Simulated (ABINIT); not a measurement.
# BaO: band structure with r2SCAN

Crystal: BaO.

```
CELL_PARAMETERS angstrom
0.00000 2.75000 2.75000
2.75000 0.00000 2.75000
2.75000 2.75000 0.00000
ATOMIC_POSITIONS crystal
Ba 0.00000 0.00000 0.00000
O 0.50000 0.50000 0.50000
```

* Program: ABINIT 10.8.3 (patched build)
* Task: band structure
* Functional: r2SCAN
* Potentials or basis: JTH PAW PBE v2.0
* Cutoff: 762 eV
* k mesh: 8 × 8 × 8
* Occupations: fermi-dirac, width 0.05 eV
* Spin: no spin polarisation
* Fine-grid cutoff: 1360.57 eV

- Pressure: 3.2 GPa
- Band gap on the k mesh: 2.24 eV, direct
- Band gap along the path: 2.24 eV, direct
- Valence electrons inside the program's atomic spheres: Ba 6.52; O 4.53

Levels at the corners of the path, in eV from the valence-band top:
```tsv
point	band 5	band 6	band 7	band 8	band 9	band 10	band 11	band 12
Γ	-10.72	-0.44	-0.44	-0.44	4.25	5.11	5.11	5.11
X	-11.34	-0.22	-0.22	0.00	2.24	6.66	9.64	10.08
W	-10.81	-1.43	-0.23	-0.23	4.98	4.98	7.53	10.37
K	-11.17	-0.99	-0.82	-0.16	3.74	7.05	7.70	9.18
Γ	-10.72	-0.44	-0.44	-0.44	4.25	5.11	5.11	5.11
L	-10.84	-2.05	-1.60	-1.60	5.34	7.72	7.72	8.78
U	-11.17	-0.99	-0.82	-0.16	3.74	7.05	7.70	9.18
W	-10.81	-1.43	-0.23	-0.23	4.98	4.98	7.53	10.37
L	-10.84	-2.05	-1.60	-1.60	5.34	7.72	7.72	8.78
K	-11.17	-0.99	-0.82	-0.16	3.74	7.05	7.70	9.18
```

Wall time 5 min on 1 thread of Arm Neoverse V1, with other jobs on the host, peak memory 0.2 GiB.

Caveat: this set's barium file shifts pressures by 1.5 GPa and gaps by 0.1 eV against other sets; the PAW data sets were made with another functional, which shifts forces and pressure a little; spin-orbit coupling is left out, which moves the levels of the heavy elements. r2SCAN opens gaps a little over a GGA but as a rule still falls short of measured ones.
